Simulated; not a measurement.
**RbYP2O7: which input changes reach the field gradients?**

Cell: a measured structure from the Crystallography Open Database (COD), its atoms then relaxed with PBE in this cell.

```cif
data_RbYP2O7
_symmetry_space_group_name_H-M 'P2_1/c'
_symmetry_Int_Tables_number 14
_cell_length_a 7.7060
_cell_length_b 10.9270
_cell_length_c 8.6490
_cell_angle_alpha 90.000
_cell_angle_beta 105.310
_cell_angle_gamma 90.000
loop_
_atom_site_label
_atom_site_type_symbol
_atom_site_symmetry_multiplicity
_atom_site_Wyckoff_symbol
_atom_site_fract_x
_atom_site_fract_y
_atom_site_fract_z
Rb Rb 4 e 0.1899 0.3160 0.0586
Y Y 4 e 0.2314 0.5952 0.7522
P9 P 4 e 0.4440 0.6415 0.1881
P13 P 4 e 0.1339 0.9008 0.8148
O17 O 4 e 0.3399 0.9263 0.8068
O21 O 4 e 0.0767 0.7270 0.2457
O25 O 4 e 0.6339 0.5873 0.2357
O29 O 4 e 0.1374 0.5901 0.4903
O33 O 4 e 0.3385 0.6088 0.0178
O37 O 4 e 0.0178 0.4991 0.2127
O41 O 4 e 0.4518 0.7785 0.2261
```

One atom of each set is listed.

Reference run. All values are calculated (DFT, PBE, plane waves and PAW, scalar-relativistic, 420 eV cutoff, Γ-centred 4×3×3 k-points, Fermi–Dirac smearing 0.02 eV), not measured.

It gives V_zz (10²¹ V/m²) O17 12.74 (η 0.56), P9 5.21 (η 0.10), Y 4.07 (η 0.64), among others. Each of these runs changes the input as listed (caps on SCF iterations aside):

A. basis.ecutwfc: not typed → 30
B. hamiltonian.pseudopotentials: {kind: paw} → {kind: paw, source: jth}

(1) Which of these changes matter for the gradients?

Results:

(1) 

```csv
run,O17 V_zz (η),P9 V_zz (η),Y V_zz (η),"largest change of a gradient tensor, all atoms",note
A,3.74 (0.45),-3.26 (0.52),4.28 (0.41),9.00,converged; cutoff below the recommended one; no gap left; on Y the largest value lies along another axis
B,12.56 (0.57),5.91 (0.09),4.04 (0.64),0.69,converged; another set of PAW files; cutoff taken 1380 eV
```

Run A moves them most, on O17 (V_zz from 12.74 to 3.74); against its own size the tensor moves most on P13 among sites above 0.3 (by 8.20, V_zz from 4.90 to -3.32). Run A holds a cutoff far too low, so its numbers aren't properties of the crystal.

On the reference run: Without spin–orbit coupling (the program notes it for Rb and Y) the gradients can shift by some per cent, and by up to a factor of two, as the program warns. The database positions were far from equilibrium, so the relaxed structure may not be the compound's real one.

Run times: 3 timed runs behind this (inputs of 44 atoms) took 5.2 s to 9.7 min of wall time each, on 4 threads of Arm Neoverse V1. Launch command: `dft run input.yaml --threads 4 --pin off --max-ram 8192MiB --backend cpu --events-out ev --progress --plain --runs-dir out`. The hosts were shared, and the program was a development build.
